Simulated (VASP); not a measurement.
ZnIn2Te4: relaxation of cell and atoms with LDA

ZnIn2Te4:

```xyz
7
Lattice="-3.0191 3.0191 6.0790 3.0191 -3.0191 6.0790 3.0191 3.0191 -6.0790" Properties=species:S:1:pos:R:3 pbc="T T T"
Zn    0.0000    0.0000    0.0000
In    0.0000    0.0000    6.0790
In    0.0000    3.0191    3.0395
Te    1.6291    1.2455    1.6327
Te    1.2455    4.4091   -1.6327
Te    1.3900    1.7736    7.7117
Te    1.7736   -1.3900    4.4462
```

```json
{"Program": "VASP 6.6.1", "Task": "relaxation of cell and atoms", "Functional": "LDA", "Potentials or basis": "VASP PAW LDA potentials, release 64 (Zn, In_d, Te)", "Cutoff": "600 eV", "k mesh": "6 × 6 × 6", "Occupations": "gaussian, width 0.03 eV", "Spin": "no spin polarisation", "Further INCAR settings": "ALGO = Normal; EDIFF = 1e-07; IBRION = 2; EDIFFG = -0.005; NSW = 90; ISIF = 3"}
```

```
Relaxed volume                         : 31.65 Å³/atom
Relaxed cell                           : a = 7.428 Å, b = 7.428 Å, c = 7.428 Å, α = 132.05°, β = 132.05°, γ = 70.16°
Space group after relaxing (to 0.05 Å) : I-4 (No. 82)
Energy gained by relaxing              : 0.0 meV/atom
Ionic steps                            : 2
Pressure after relaxing                : 0.0 GPa
Largest force after relaxing           : 0.004 eV/Å
Band gap on the k mesh                 : 0.84 eV, direct
```

Forces on the atoms (eV/Å):
```
Zn   0.000  0.000  0.000
In   0.000  0.000  0.000
In   0.000  0.000  0.000
Te   0.003 -0.003 -0.002
Te  -0.003 -0.003  0.002
Te  -0.003  0.003 -0.002
Te   0.003  0.003  0.002
```

Final structure:
```
Zn In Te
1.0
    -3.01858    3.01858    6.07890
     3.01858   -3.01858    6.07890
     3.01858    3.01858   -6.07890
Zn In Te
1 2 4
Direct
  0.00000 0.00000 0.00000
  0.50000 0.50000 0.00000
  0.75000 0.25000 0.50000
  0.34053 0.40410 0.47607
  0.59590 0.07198 0.93644
  0.92802 0.86446 0.52393
  0.13554 0.65947 0.06356
```

Levels at points of the mesh, in eV from the valence-band top:
```tsv
k point	band 27	band 28	band 29	band 30	band 31	band 32	band 33	band 34	band 35	band 36
(0.00, 0.00, 0.00)	-2.29	-2.29	-0.15	0.00	0.00	0.84	1.14	1.82	3.68	3.68
(0.50, 0.00, 0.00)	-2.25	-1.70	-1.64	-1.25	-0.76	2.27	2.56	2.98	3.31	3.82
(0.50, 0.50, 0.00)	-1.39	-1.08	-0.78	-0.72	-0.67	1.03	1.07	2.74	3.23	4.28
(0.50, 0.50, 0.50)	-2.15	-1.66	-1.66	-1.10	-1.10	1.01	1.03	1.82	1.82	2.25
```

It took 2.7 min on 2 MPI ranks on Intel(R) Xeon(R) 6975P-C (Granite Rapids) (shared host), peak memory 0.61 GiB a rank.

Caveat: spin-orbit coupling is left out, which moves the levels of the heavy elements. As with any semilocal functional, this LDA gap is likely too small.
